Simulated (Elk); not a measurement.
Set up this calculation in Elk 11.2.3 (patched build), as an ASE script.

```
Task                : equation of state
Functional          : PBEsol
Dispersion          : D3(BJ)
Potentials or basis : APW+lo converged
rgkmax              : 10
k mesh              : 7 × 7 × 4
Occupations         : fermi-dirac, width 0.05 eV
Spin                : no spin polarisation
Muffin-tin radii    : W 2.29, C 1.47 bohr
gmaxvr              : 20
lmaxapw             : 10
lmaxo               : 8
nrmtscf             : 1.5
nxlo                : 2
lorbcnd             : yes
nempty              : 8
epspot              : 1e-06
epsengy             : 1e-05
maxscl              : 120
tforce              : yes
```

W2C:

```
CELL_PARAMETERS angstrom
3.07005 0.00000 0.00000
-1.53502 2.65874 0.00000
0.00000 0.00000 4.67843
ATOMIC_POSITIONS crystal
W 0.66667 0.33333 0.25367
W 0.33333 0.66667 0.74633
C 0.00000 0.00000 0.00000
```

The cell comes from a database or a generator and needn't be the stable form of this composition.

The input as run:

run.py

```python
from ase import Atoms
from dftd3.ase import DFTD3
from dftd4.ase import DFTD4
from ase.calculators.elk import ELK, ElkProfile

atoms = Atoms(['W', 'W', 'C'],
              cell=[[3.0700456420, 0.0000000000, 0.0000000000],
                    [-1.5350228210, 2.6587375167, 0.0000000000],
                    [0.0000000000, 0.0000000000, 4.6784280000]],
              scaled_positions=[[0.6666666667, 0.3333333333, 0.2536690000],
                                [0.3333333333, 0.6666666667, 0.7463310000],
                                [0.0000000000, 0.0000000000, 0.0000000000]],
              pbc=True)
params = {
    'tasks': [[0]],
    'xctype': 22,
    'ngridk': [7, 7, 4],
    'rgkmax': 10.0,
    'gmaxvr': 20.0,
    'lmaxapw': 10,
    'lmaxo': 8,
    'nrmtscf': 1.5,
    'nxlo': 2,
    'lorbcnd': True,
    'nempty': 8,
    'epspot': 1e-06,
    'epsengy': 1e-05,
    'maxscl': 120,
    'stype': 3,
    'swidth': 0.001837466,
    'tforce': True,
}
atoms.calc = ELK(profile=ElkProfile(command="elk", sppath="./"), directory=".", **params)
print("forces (eV/A)")
print(atoms.get_forces().round(5))
print("energy (eV)", atoms.get_potential_energy())
for name, calc in [('D3', DFTD3(method='pbesol', damping='d3zero')), ('D3(BJ)', DFTD3(method='pbesol', damping='d3bj')), ('D4', DFTD4(method='pbesol'))]:
    copy = atoms.copy()
    copy.calc = calc
    print("dispersion", name, "energy (eV)", copy.get_potential_energy())
print("Fermi level (eV)", atoms.calc.get_fermi_level())
```

Potentials or basis: APW+lo converged.

Launch:

```bash
$ OMP_NUM_THREADS=4 python run.py
```

Results of the run:

```yaml
Equilibrium_volume: 12.12 Å³/atom
Bulk_modulus_at_fixed_shape_and_positions: 373 GPa
Pressure_derivative_of_the_bulk_modulus: 4.3
```

Caveat: the cell was scaled at fixed shape and fractional positions, which overstates the stiffness of a crystal with free parameters, most of all of layers and chains.

Wall time 14 min on 4 threads of Arm Neoverse N1, on a shared host.
